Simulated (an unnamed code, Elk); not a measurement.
AlRu: eigenvalues along the path

```xyz
2
Lattice="2.9916 0.0000 0.0000 0.0000 2.9916 0.0000 0.0000 0.0000 2.9916" Properties=species:S:1:pos:R:3 pbc="T T T"
Al    0.0000    0.0000    0.0000
Ru    1.4958    1.4958    1.4958
```

Atoms are numbered in the order listed.

The cell is COD entry 1527371, as deposited and not checked against the literature; nothing was relaxed.

Spin polarisation is left out, and whether a magnetic state lies lower isn't shown here.

Level of theory: DFT, PBE, all-electron APW+lo, Dirac cores, scalar-relativistic bands with second-variational spin-orbit coupling in Elk 11.2.3 with local patches.

The runs use a Γ-centred 10×10×10 k mesh, Fermi–Dirac smearing of 0.0816 eV, R·Kmax = 8 on the mean sphere radius, lmax = 10, no spin polarisation; Elk's stock basis has no local orbital for empty d or f shells, so empty levels can lie too high; the unnamed code's LAPW agrees with Elk's plain run of this crystal in finding no gap (where the two part, Elk's levels and gaps are left out); second-variational spin–orbit splittings of p shells run somewhat low.

Path points, in fractions of the reciprocal vectors: Γ (0.000, 0.000, 0.000), X (0.000, 0.500, 0.000), M (0.500, 0.500, 0.000), R (0.500, 0.500, 0.500). Levels in eV from the Fermi level, one of each degenerate spinor pair; bands 15 to 37, counted from the lowest band of the run. The gap is zero.

```
# k(1/Å) point b15 b17 b19 b21 b23 b25 b27 b29 b31 b33 b35 b37
0.000 Γ -9.73 -3.62 -3.62 0.07 0.07 0.29 5.90 6.18 6.18 11.50 11.50 15.13
0.350 - -9.20 -3.49 -3.44 -0.49 -0.37 0.22 4.19 7.00 7.19 10.47 12.82 17.05
0.700 - -7.75 -3.91 -3.05 -1.36 -1.23 0.34 2.44 8.71 9.23 9.43 13.59 15.58
1.050 X -5.89 -5.54 -2.82 -1.71 -1.59 0.40 2.26 7.91 11.60 11.86 12.65 12.75
1.313 - -5.61 -5.56 -2.66 -1.71 -1.56 0.12 2.23 7.93 10.03 11.76 12.42 12.51
1.575 - -5.79 -4.70 -2.23 -1.66 -1.43 -0.48 2.10 7.41 7.61 11.72 11.98 14.52
1.838 - -6.00 -3.65 -1.72 -1.48 -1.27 -0.99 1.77 5.92 6.57 11.03 13.44 15.73
2.100 M -6.09 -3.12 -1.52 -1.32 -1.26 -1.14 1.49 5.36 6.20 10.75 14.91 15.07
2.472 - -6.13 -3.84 -1.94 -1.58 -1.14 -0.99 2.12 5.58 7.54 11.13 13.25 15.93
2.843 - -7.57 -3.47 -2.78 -1.71 -0.83 -0.55 3.47 5.40 9.83 9.95 14.18 16.70
3.214 - -9.14 -3.44 -3.40 -0.61 -0.26 -0.04 5.10 5.60 7.26 11.09 13.13 16.86
3.585 Γ -9.73 -3.62 -3.62 0.07 0.07 0.29 5.90 6.18 6.18 11.50 11.50 15.13
3.949 - -9.16 -3.42 -3.41 -0.47 -0.30 -0.16 5.70 5.83 6.18 12.25 12.26 16.72
4.313 - -7.65 -2.99 -2.93 -1.39 -1.15 -1.13 5.42 5.43 6.38 13.51 13.60 13.98
4.677 - -5.96 -3.46 -3.36 -1.12 -0.87 -0.85 5.32 5.35 5.78 10.48 11.44 11.60
5.041 - -5.03 -4.36 -4.29 0.42 0.54 1.64 3.69 4.88 5.01 9.22 9.26 9.56
5.404 R -4.71 -4.71 -4.63 1.58 1.58 2.56 3.86 4.38 4.38 8.44 8.44 8.59
5.701 - -4.94 -4.48 -4.38 0.52 0.92 3.05 3.17 3.52 5.58 8.45 9.15 9.76
5.998 - -5.37 -3.90 -3.82 -0.93 -0.71 1.51 2.52 5.37 7.84 8.36 9.40 12.28
6.295 - -5.61 -4.42 -2.97 -1.96 -0.89 -0.04 2.31 7.94 8.20 9.69 9.96 14.98
6.592 - -5.60 -5.47 -2.61 -2.06 -1.20 0.01 2.24 8.02 10.62 10.68 11.34 13.76
6.889 X -5.89 -5.54 -2.82 -1.71 -1.59 0.40 2.26 7.91 11.60 11.86 12.65 12.75
8.375 R -4.71 -4.71 -4.63 1.58 1.58 2.56 3.86 4.38 4.38 8.44 8.44 8.59
8.725 - -5.12 -4.30 -4.23 -0.24 1.56 2.79 3.07 3.56 4.99 8.62 9.97 10.12
9.075 - -5.81 -3.14 -3.03 -2.32 0.69 0.89 1.52 5.33 5.44 9.39 12.81 12.98
9.425 M -6.09 -3.12 -1.52 -1.32 -1.26 -1.14 1.49 5.36 6.20 10.75 14.91 15.07
```

Wall time of the runs with 2 atoms in the input: unnamed code, 16 s. They ran on one thread (processor not recorded). The unnamed code was a development build.
